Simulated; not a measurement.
# TiS2 (P-3m1): notebook

Runs on TiS2. Level: PBE. Tasks: single point.

All numbers are computed with an electronic-structure code; they aren't measurements. Logs are shortened: lines on timing, memory, paths and dates and some standing lists are left out, and cuts for length are marked.

### 1 The structure

Symmetry: P-3m1, No. 164, trigonal system. Conventional cell: a = 3.412 Å, b = 3.412 Å, c = 5.695 Å, α = 90.00°, β = 90.00°, γ = 120.00°. Around Ti (site symmetry -3m) lie 6 S at 2.43 Å. S (site symmetry 3m) is surrounded by 3 Ti at 2.43 Å.

### 2 Single point, PBE, 17.99 Å³/atom (volume scaled by 0.94)

Input file input.yaml:

```yaml
crystal:
  lattice:
    - [3.3423478029, 0.0, 0.0]
    - [-1.6711739015, 2.8945581056, 0.0]
    - [0.0, 0.0, 5.5787428891]
  atoms:
    - { symbol: Ti, position: [0.0, 0.0, 0.0] }
    - { symbol: S, position: [0.6666666667, 0.3333333333, 0.75] }
    - { symbol: S, position: [0.3333333333, 0.6666666667, 0.25] }
kpoints:
  mp_grid: { grid: [9, 9, 5] }
scf:
  occupations: { method: fermi_dirac, width: 0.05 }
hamiltonian:
  xc: pbe
  pseudopotentials: { kind: all_electron, lapw: { basis_error: 0.001 } }
output:
  forces: true
  stress: true
  eigenvalues: true
```

Potentials or basis: all-electron LAPW, scalar-relativistic.

Run with:

```console
$ dft run input.yaml --threads 2 --pin off --max-ram 5120MiB --backend cpu --events-out ev --progress --plain --runs-dir out
```

The log of the run:

```text
Warning: RAYON_NUM_THREADS=2 ignored (pool sized by the plan → 2); use --threads N
LAPW: plane waves up to 8.296 Å⁻¹, error target 1.0e-3 eV per atom; small_component_spin mean_spin; S in spheres of 1.067 Å, 14 of its electrons in bands, Dirac shells []; Ti in spheres of 1.314 Å, 12 of its electrons in bands, Dirac shells [] (how accurate: hamiltonian.pseudopotentials.lapw.basis_error, Limitations)
Engine: dft, x86_64-unknown-linux-gnu
Pseudopotentials: kind: all_electron
Pseudopotential: Ti, LAPW, valence charge 12, lapw/all_electron/scalar/gaussian/Ti, Koelling and Harmon's equation, gaussian nucleus
Pseudopotential: S, LAPW, valence charge 14, lapw/all_electron/scalar/gaussian/S, Koelling and Harmon's equation, gaussian nucleus
Functional definition: PBE
  parameter kappa = 0.804
  parameter beta = 0.06672455060314922
  exchange = pbe_x(kappa = kappa, mu = beta*pi^2/3)
  correlation = pbe_c(beta = beta)
Crystal: 3 atoms, lattice volume = 53.972 Å³
Basis set: ecut = 262.1882880617892 eV, 549 PW (Γ), exchange–correlation at level 2
Bands: 24, of which v1, the nominal top of the filled ones, is band 20 counted from 1 (19 counted from 0)
Symmetry: 12 space group operations
Space group: P-3m1 (ITA 164), of the structure as read, at distance tolerance 3.8e-5 Å
k-points: 50 of 405
Non-local potential: Ti, projectors of the file, none
Non-local potential: S, projectors of the file, none
Initial density: superposition of atomic densities (chi_scale 0.1, normalization cell, long waves kept (reshape's long-wave potential 0.08 eV rms))
Initial wavefunctions: plane waves of lowest kinetic energy (no species holds an atomic orbital)
Functional: x = pbe(κ = 0.804, μ = 0.2195149727645171), c = pbe(β = 0.06672455060314922)
iter 1 solved again at ethr=4.36e-3 eV; its pass at ethr=1.00e-1 eV (dr2=1.74e0 eV) is discarded
SCF iter   1: F=—  HF=-44963.265582 eV  |F-HF|=—  |Δ(HF+E_count)|=         —  Δρ=5.04e-2  dr2=1.75e0  ethr=4.36e-3  ⟨swp⟩=2.0  Hψ=8691  notcnv=0
preconditioner: auto → Resta (q_TF=auto, 2.595 Å⁻¹)  ε∞=7.3  [insulator: Δε(μ)=0.601 eV  Ē_g=8.032 eV  σ=0.050 eV  W_gap=1.00  n_scr=22 (ndim 8)  ℏωp=20.2 eV  f_vac=0.010  D(μ)=0.00/eV (n_scr^D=0)  ε∞_Penn≈7.3]
SCF iter   2: F=—  HF=-44963.192474 eV  |F-HF|=—  |Δ(HF+E_count)|=   7.31e-2  Δρ=4.66e-2  dr2=4.11e0  ethr=4.36e-3  ⟨swp⟩=3.0  Hψ=3895  notcnv=0
preconditioner: auto → LDOS  [metal: Δε(μ)=0.026 eV  Ē_g=6.619 eV  σ=0.050 eV  W_gap=0.13  n_scr=22 (ndim 8)  ℏωp=20.2 eV  f_vac=0.012  D(μ)=1.21/eV (n_scr^D=2)  β→1.0]
iter 3 solved again at ethr=8.45e-5 eV; its pass at ethr=4.36e-3 eV (dr2=3.38e-2 eV) is discarded
SCF iter   3: F=—  HF=-44962.471296 eV  |F-HF|=—  |Δ(HF+E_count)|=   7.21e-1  Δρ=9.72e-3  dr2=3.40e-2  ethr=8.45e-5  ⟨swp⟩=2.2  Hψ=6266  notcnv=0
SCF iter   4: F=—  HF=-44962.473969 eV  |F-HF|=—  |Δ(HF+E_count)|=         —  Δρ=3.87e-3  dr2=6.96e-3  ethr=8.45e-5  ⟨swp⟩=2.0  Hψ=3518  notcnv=0
the basis was enlarged: its passes take 262.9 KiB over the memory plan, 2 of 2 planned eigensolver slots
SCF iter   5: F=—  HF=-44962.475565 eV  |F-HF|=—  |Δ(HF+E_count)|=   1.60e-3  Δρ=4.45e-4  dr2=1.49e-4  ethr=1.74e-5  ⟨swp⟩=2.0  Hψ=3418  notcnv=0
SCF iter   6: F=—  HF=-44962.475564 eV  |F-HF|=—  |Δ(HF+E_count)|=   1.13e-6  Δρ=8.78e-5  dr2=7.03e-6  ethr=3.72e-7  ⟨swp⟩=3.0  Hψ=3549  notcnv=0
SCF iter   7: F=—  HF=-44962.475566 eV  |F-HF|=—  |Δ(HF+E_count)|=   1.34e-6  Δρ=2.09e-5  dr2=4.94e-7  ethr=1.76e-8  ⟨swp⟩=3.0  Hψ=3550  notcnv=0
SCF iter   8: F=-44962.475566 eV  HF=-44962.475566 eV  |F-HF|=3.13e-10  |Δ(HF+E_count)|=   9.12e-8  Δρ=1.44e-6  dr2=1.65e-9  ethr=1.23e-9  ⟨swp⟩=2.0  Hψ=3420  notcnv=0
SCF 1 converged in 8 iterations: F = -44962.475566 eV  dr2 = 1.65e-9
SCF converged after 8 iterations
Free energy (F): -44962.475566 eV
Harris-Foulkes:  -44962.475566 eV  (|F-HF|=3.13e-10)
Internal energy: -44962.470075 eV  (E = F + TS)
E sigma→0 (E₀):  -44962.472820 eV
Entropy (-TS):   -0.005490 eV (-1.830 meV/atom)
Fermi energy:    9.429615 eV
--- Per-component energies (eV) ---
  E_band       = -2647.061763
  E_kinetic    = 45288.043975
  E_xc         = -2545.318606
  E_electrostatic = -87705.195444  (all electrons and nuclei)
  E_smearing   = -0.005490  (= −TS)
  E_closure    = 0.000000  (closes the sum)
  E_atoms      = -44943.785933  (free atoms, spherical and without spin; not in F)
  Σ components = -44962.475566   (vs F -44962.475566, Δ=0.00e0)
  Basis errors (estimates in eV, not in F): energy 4.4e-4 per atom: plane waves 4.0e-4 (2.2e-4 summed), levels above the bands 3.3e-30, relativity 1.5e-8, radial functions 3.6e-5, core shells 4.0e-7; eigenvalues (radial functions only) 2.0e-6; not estimated: angular momenta, meshes, grids; target (lapw.basis_error) 1.0e-3; muffin-tin radii S 1.067 Å, Ti 1.314 Å
--- Forces (eV/Å), atoms counted from 1 ---
  atom   1  Ti    -0.00000000     0.00000000     0.00000000
  atom   2  S      0.00000000     0.00000000    -0.60564715
  atom   3  S     -0.00000000    -0.00000000     0.60564715
  max |Σ_I F_I| component: 9.25e-18 eV/Å
--- Stress (GPa, compression-positive) ---
        6.861915      -0.000000      -0.000000
       -0.000000       6.861915      -0.000000
       -0.000000      -0.000000       7.871403
  P = ⅓ Tr σ = 7.1984 GPa (71.984 kbar)
--- Band table (eV; the first three rows and the last of 50) ---
  k-point 0: bands = ["-195.7596", "-195.7596", "-140.5324", "-140.5324", "-140.5324", "-140.5324", "-140.5247", "-140.5247", "-48.0460", "-24.3077", "-24.2461", "-24.2461", "-4.7017", "-2.8088", "3.7221", "6.4726", "6.4726", "9.4296", "9.5543", "9.5543", "9.9350", "9.9350", "10.3707", "13.1215"]
  k-point 1: bands = ["-195.7596", "-195.7596", "-140.5324", "-140.5324", "-140.5324", "-140.5324", "-140.5247", "-140.5247", "-48.0460", "-24.3078", "-24.2461", "-24.2461", "-4.5940", "-3.0133", "4.1369", "6.4886", "6.4886", "8.5108", "9.4834", "9.4834", "9.9283", "9.9283", "10.7925", "13.2427"]
  k-point 2: bands = ["-195.7596", "-195.7596", "-140.5324", "-140.5324", "-140.5324", "-140.5324", "-140.5247", "-140.5247", "-48.0460", "-24.3079", "-24.2461", "-24.2461", "-4.3437", "-3.4077", "5.1086", "6.5154", "6.5154", "7.1419", "9.3756", "9.3756", "9.9152", "9.9152", "11.0643", "13.4416"]
  k-point 49: bands = ["-195.7596", "-195.7596", "-140.5324", "-140.5324", "-140.5324", "-140.5324", "-140.5247", "-140.5247", "-48.0276", "-24.3615", "-24.3615", "-24.2691", "-2.6028", "-2.6028", "4.7575", "4.7575", "5.3234", "6.3067", "7.0720", "7.0720", "10.6931", "11.0330", "11.0330", "13.2675"]
```

Run time: 7.5 s. Hardware: 2 threads of AMD EPYC 7R13 (Zen 3), shared host; peak memory 0.4 GiB.

Results:

```
Free energy            : -44962.4756 eV
Pressure               : 7.2 GPa
Largest force          : 0.606 eV/Å
Band gap on the k mesh : none (metal or under the smearing width)
```

### 3 Single point, PBE, 18.37 Å³/atom (volume scaled by 0.96)

Edit input.yaml of step 2 so:

```diff
@@ -2,5 +2,5 @@
   lattice:
-    - [3.3423478029, 0.0, 0.0]
-    - [-1.6711739015, 2.8945581056, 0.0]
-    - [0.0, 0.0, 5.5787428891]
+    - [3.365886239, 0.0, 0.0]
+    - [-1.6829431195, 2.9149429893, 0.0]
+    - [0.0, 0.0, 5.6180311053]
   atoms:
```

Potentials or basis: all-electron LAPW, scalar-relativistic.

Run with:

```console
$ dft run input.yaml --threads 2 --pin off --max-ram 5120MiB --backend cpu --events-out ev --progress --plain --runs-dir out
```

Wall time 8.2 s (2 threads of AMD EPYC 7R13 (Zen 3), shared host); peak memory 0.41 GiB.

It converged, with:

* Free energy: -44962.5180 eV
* Pressure: 4.7 GPa
* Largest force: 0.341 eV/Å
* Band gap on the k mesh: none (metal or under the smearing width)

### 4 Single point, PBE, 18.76 Å³/atom (volume scaled by 0.98)

Edit input.yaml of step 3 so:

```diff
@@ -2,5 +2,5 @@
   lattice:
-    - [3.365886239, 0.0, 0.0]
-    - [-1.6829431195, 2.9149429893, 0.0]
-    - [0.0, 0.0, 5.6180311053]
+    - [3.3890999812, 0.0, 0.0]
+    - [-1.6945499906, 2.9350466796, 0.0]
+    - [0.0, 0.0, 5.6567773718]
   atoms:
```

Run with:

```console
$ dft run input.yaml --threads 2 --pin off --max-ram 5120MiB --backend cpu --events-out ev --progress --plain --runs-dir out
```

It took 8.2 s on 2 threads of AMD EPYC 7R13 (Zen 3), shared host; peak memory 0.41 GiB.

Results (log left out):

| Quantity | Value |
| --- | --- |
| Free energy | -44962.5435 eV |
| Pressure | 2.4 GPa |
| Largest force | 0.096 eV/Å |
| Band gap on the k mesh | none (metal or under the smearing width) |

### 5 Single point, PBE, 19.14 Å³/atom

Edit input.yaml of step 4 so:

```diff
@@ -2,5 +2,5 @@
   lattice:
-    - [3.3890999812, 0.0, 0.0]
-    - [-1.6945499906, 2.9350466796, 0.0]
-    - [0.0, 0.0, 5.6567773718]
+    - [3.412, 0.0, 0.0]
+    - [-1.706, 2.9548786777, 0.0]
+    - [0.0, 0.0, 5.695]
   atoms:
```

Run with:

```console
$ dft run input.yaml --threads 2 --pin off --max-ram 5120MiB --backend cpu --events-out ev --progress --plain --runs-dir out
```

Wall time 7.8 s (2 threads of AMD EPYC 7R13 (Zen 3), shared host); peak memory 0.4 GiB.

Results (log left out):

| Property | Result |
| --- | --- |
| Free energy | -44962.5536 eV |
| Pressure | 0.4 GPa |
| Largest force | 0.132 eV/Å |
| Band gap on the k mesh | none (metal or under the smearing width) |

### 6 Single point, PBE, 19.52 Å³/atom (volume scaled by 1.02)

Edit input.yaml of step 5 so:

```diff
@@ -2,5 +2,5 @@
   lattice:
-    - [3.412, 0.0, 0.0]
-    - [-1.706, 2.9548786777, 0.0]
-    - [0.0, 0.0, 5.695]
+    - [3.434596685, 0.0, 0.0]
+    - [-1.7172983425, 2.974447981, 0.0]
+    - [0.0, 0.0, 5.7327163309]
   atoms:
```

Potentials or basis: all-electron LAPW, scalar-relativistic.

Run with:

```console
$ dft run input.yaml --threads 2 --pin off --max-ram 5120MiB --backend cpu --events-out ev --progress --plain --runs-dir out
```

It took 8.4 s on 2 threads of AMD EPYC 7R13 (Zen 3), shared host; peak memory 0.38 GiB.

Results (log left out):

| Property | Result |
| --- | --- |
| Free energy | -44962.5497 eV |
| Pressure | -1.5 GPa |
| Largest force | 0.344 eV/Å |
| Band gap on the k mesh | none (metal or under the smearing width) |

Caveat: this functional lacks dispersion, which binds the layers, so the pressure and a relaxed spacing across them are unreliable.

### 7 Single point, PBE, 19.90 Å³/atom (volume scaled by 1.04)

Edit input.yaml of step 6 so:

```diff
@@ -2,5 +2,5 @@
   lattice:
-    - [3.434596685, 0.0, 0.0]
-    - [-1.7172983425, 2.974447981, 0.0]
-    - [0.0, 0.0, 5.7327163309]
+    - [3.4568998858, 0.0, 0.0]
+    - [-1.7284499429, 2.9937631195, 0.0]
+    - [0.0, 0.0, 5.7699428048]
   atoms:
```

Run with:

```console
$ dft run input.yaml --threads 2 --pin off --max-ram 5120MiB --backend cpu --events-out ev --progress --plain --runs-dir out
```

It took 9.7 s on 2 threads of AMD EPYC 7R13 (Zen 3), shared host; peak memory 0.42 GiB.

The run converged. Its results:

* Free energy: -44962.5331 eV
* Pressure: -3.1 GPa
* Largest force: 0.540 eV/Å
* Band gap on the k mesh: none (metal or under the smearing width)

Caveat: this functional lacks dispersion, which binds the layers, so the pressure and a relaxed spacing across them are unreliable.

### 8 Single point, PBE, 20.29 Å³/atom (volume scaled by 1.06)

Edit input.yaml of step 7 so:

```diff
@@ -2,5 +2,5 @@
   lattice:
-    - [3.4568998858, 0.0, 0.0]
-    - [-1.7284499429, 2.9937631195, 0.0]
-    - [0.0, 0.0, 5.7699428048]
+    - [3.4789189501, 0.0, 0.0]
+    - [-1.7394594751, 3.0128321885, 0.0]
+    - [0.0, 0.0, 5.8066950237]
   atoms:
```

Run with:

```console
$ dft run input.yaml --threads 2 --pin off --max-ram 5120MiB --backend cpu --events-out ev --progress --plain --runs-dir out
```

It took 9 s on 2 threads of AMD EPYC 7R13 (Zen 3), shared host; peak memory 0.41 GiB.

It converged, with:

```
Free energy            : -44962.5052 eV
Pressure               : -4.6 GPa
Largest force          : 0.722 eV/Å
Band gap on the k mesh : none (metal or under the smearing width)
```

Caveat: this functional lacks dispersion, which binds the layers, so the pressure and a relaxed spacing across them are unreliable.
